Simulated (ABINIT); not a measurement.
Crystal: BiO.

```
Bi O
1.0
     1.99990    1.15464    3.12233
    -1.99990    1.15464    3.12233
     0.00000   -2.30928    3.12233
Bi O
1 1
Direct
  0.00727 0.00727 0.00727
  0.26773 0.26773 0.26773
```

The cell comes from a database or a generator and needn't be the stable form of this composition.

| Quantity | Value |
| --- | --- |
| Program | ABINIT 10.8.3 (patched build) |
| Task | relaxation of cell and atoms |
| Functional | PBEsol |
| Potentials or basis | PseudoDojo NC SR PBEsol v0.4.1 standard |
| Cutoff | 1143 eV |
| k mesh | 6 × 6 × 6 |
| Occupations | fermi-dirac, width 0.05 eV |
| Spin | no spin polarisation |

At the start: pressure -2.5 GPa; volume 21.63 Å³/atom.

Where does the relaxation end?

Over 18 steps the energy falls by 6.3 meV/atom and the volume is 21.02 Å³/atom (-2.8 %); space group F-43m (No. 216, to 0.05 Å).

The path:
```
step  energy change (eV)  largest force (eV/Å)  pressure (GPa)  volume (Å³)
   1              0.0000                0.0695           -2.52        43.26
   2             -0.0047                0.0643           -1.92        42.93
   3             -0.0110                0.0425            0.13        41.88
   4             -0.0111                0.0414            0.03        41.93
   5             -0.0112                0.0350           -0.08        41.99
   6             -0.0113                0.0211           -0.14        42.03
   7             -0.0114                0.0083           -0.09        42.01
   8             -0.0114                0.0040           -0.02        41.97
   9             -0.0114                0.0032            0.03        41.95
  10             -0.0114                0.0027            0.11        41.92
  11             -0.0115                0.0021            0.22        41.87
  12             -0.0117                0.0007            0.38        41.82
  13             -0.0120                0.0016            0.49        41.79
  14             -0.0123                0.0023            0.38        41.85
  15             -0.0125                0.0018            0.10        41.99
  16             -0.0125                0.0006            0.02        42.02
  17             -0.0125                0.0004           -0.01        42.04
  18             -0.0125                0.0001            0.00        42.04
```

Final structure:
```yaml
crystal:
  lattice:
    - [1.95151, 1.12671, 3.18653]
    - [-1.95151, 1.12671, 3.18653]
    - [0.00000, -2.25342, 3.18653]
  atoms:
    - { symbol: Bi, position: [0.01249, 0.01249, 0.01249] }
    - { symbol: O, position: [0.26251, 0.26251, 0.26251] }
```

Caveat: an odd number of electrons without spin polarisation forces a metal; a magnetic or distorted state may lie lower.

Timing: the PBEsol cell relaxation behind this (2 atoms in its input) needed 24 min (wall time) on one thread of Intel Xeon Platinum 8375C (Ice Lake). The command was `abinit run.abi > log 2>&1`. The host was shared with other jobs.
